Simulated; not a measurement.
A plane-wave DFT run (scalar-relativistic PAW potentials unless the input names others): input and command.

```yaml
crystal:
  lattice:
    - [0.0, 3.7841841997, 3.7841841997]
    - [3.7841841997, 0.0, 3.7841841997]
    - [3.7841841997, 3.7841841997, 0.0]
  atoms:
    - { symbol: Na, position: [0.25, 0.25, 0.25] }
    - { symbol: Na, position: [0.75, 0.75, 0.75] }
    - { symbol: Te, position: [0.0, 0.0, 0.0] }
basis:
  ecutwfc: 420
kpoints:
  mp_grid: { grid: [6, 6, 6] }
hamiltonian:
  xc: pbe
scf:
  occupations: { method: fermi_dirac, width: 2.0 }
  max_iter: 100
output:
  forces: true
  eigenvalues: true
  stress: true
```

```bash
dft run input.yaml --threads 1 --pin off --max-ram 2560MiB --backend cpu --events-out ev --progress --plain --runs-dir out
```

Abridged log:
```
Basis set: ecut = 420 eV, 2085 PW (Γ), exchange–correlation on 72×72×72 points (8 copies of the dense FFT grid, shifted against one another)
Bands: 67, of which v1, the nominal top of the filled ones, is band 17 counted from 1 (16 counted from 0)
Symmetry: 48 space group operations
k-points: 16 of 216
SCF iter   1: F=—  HF=-9962.673365 eV  |F-HF|=—  |Δ(HF+E_count)|=         —  Δρ=1.83e-2  dr2=1.33e0  ethr=1.77e-3  ⟨swp⟩=6.1  Hψ=4709  notcnv=0
SCF iter   2: F=—  HF=-9962.350091 eV  |F-HF|=—  |Δ(HF+E_count)|=   3.23e-1  Δρ=4.81e-3  dr2=7.14e-2  ethr=1.77e-3  ⟨swp⟩=1.0  Hψ=1248  notcnv=0
SCF iter   3: F=—  HF=-9962.340894 eV  |F-HF|=—  |Δ(HF+E_count)|=   9.20e-3  Δρ=1.50e-3  dr2=4.13e-3  ethr=2.10e-4  ⟨swp⟩=1.0  Hψ=1072  notcnv=0
SCF iter   4: F=—  HF=-9962.341811 eV  |F-HF|=—  |Δ(HF+E_count)|=   9.17e-4  Δρ=7.03e-4  dr2=1.32e-3  ethr=1.22e-5  ⟨swp⟩=1.0  Hψ=1072  notcnv=0
SCF iter   5: F=—  HF=-9962.341888 eV  |F-HF|=—  |Δ(HF+E_count)|=   7.69e-5  Δρ=2.92e-4  dr2=1.96e-4  ethr=3.87e-6  ⟨swp⟩=1.0  Hψ=1072  notcnv=0
SCF iter   6: F=—  HF=-9962.341935 eV  |F-HF|=—  |Δ(HF+E_count)|=   4.68e-5  Δρ=1.15e-4  dr2=1.93e-5  ethr=5.75e-7  ⟨swp⟩=2.1  Hψ=1229  notcnv=0
SCF iter   7: F=—  HF=-9962.341973 eV  |F-HF|=—  |Δ(HF+E_count)|=   3.83e-5  Δρ=3.12e-5  dr2=1.22e-6  ethr=5.67e-8  ⟨swp⟩=2.0  Hψ=1296  notcnv=0
SCF iter   8: F=—  HF=-9962.341974 eV  |F-HF|=—  |Δ(HF+E_count)|=   1.33e-6  Δρ=8.52e-6  dr2=1.84e-7  ethr=3.58e-9  ⟨swp⟩=2.3  Hψ=1577  notcnv=0
SCF iter   9: F=-9962.341974 eV  HF=-9962.341974 eV  |F-HF|=3.58e-9  |Δ(HF+E_count)|=   2.45e-9  Δρ=1.36e-6  dr2=2.16e-9  ethr=2.94e-10  ⟨swp⟩=8.2  Hψ=3792  notcnv=0
SCF 1 converged in 9 iterations: F = -9962.341974 eV  dr2 = 2.16e-9
SCF converged after 9 iterations
Free energy (F): -9962.341974 eV
Harris-Foulkes:  -9962.341974 eV  (|F-HF|=3.58e-9)
Internal energy: -9946.459009 eV  (E = F + TS)
E sigma→0 (E₀):  -9954.400492 eV
Entropy (-TS):   -15.882966 eV (-5294.322 meV/atom)
Fermi energy:    2.917054 eV
--- Forces (eV/Å), atoms counted from 1 ---
  atom   1  Na     0.00000000     0.00000000     0.00000000
  atom   2  Na     0.00000000     0.00000000     0.00000000
  atom   3  Te     0.00000000     0.00000000     0.00000000
--- Stress (GPa, compression-positive) ---
        5.868181       0.000000       0.000000
        0.000000       5.868181       0.000000
        0.000000       0.000000       5.868181
  P = ⅓ Tr σ = 5.8682 GPa (58.682 kbar)
```

**Question.** Find the fault.

**Answer.** The fault is a smearing of electronvolts (scf.occupations: {"method": "gaussian", "width": 0.02} → {"method": "fermi_dirac", "width": 2.0}, the first being the value of the sound run). Setting it back cures it. The run converged all the same, with an energy at zero smearing 386 meV/atom above the reference's, pressure 5.87 GPa, largest force 0.000 eV/Å, gap on the mesh 2.39 eV, so convergence alone doesn't show that an input is right. A reference run from the same start on usual settings converged with pressure -1.49 GPa, largest force 0.000 eV/Å, gap on the mesh 1.80 eV.

It took 4.7 s on 1 thread of Arm Neoverse V2, with other jobs on the host, peak memory 0.37 GiB.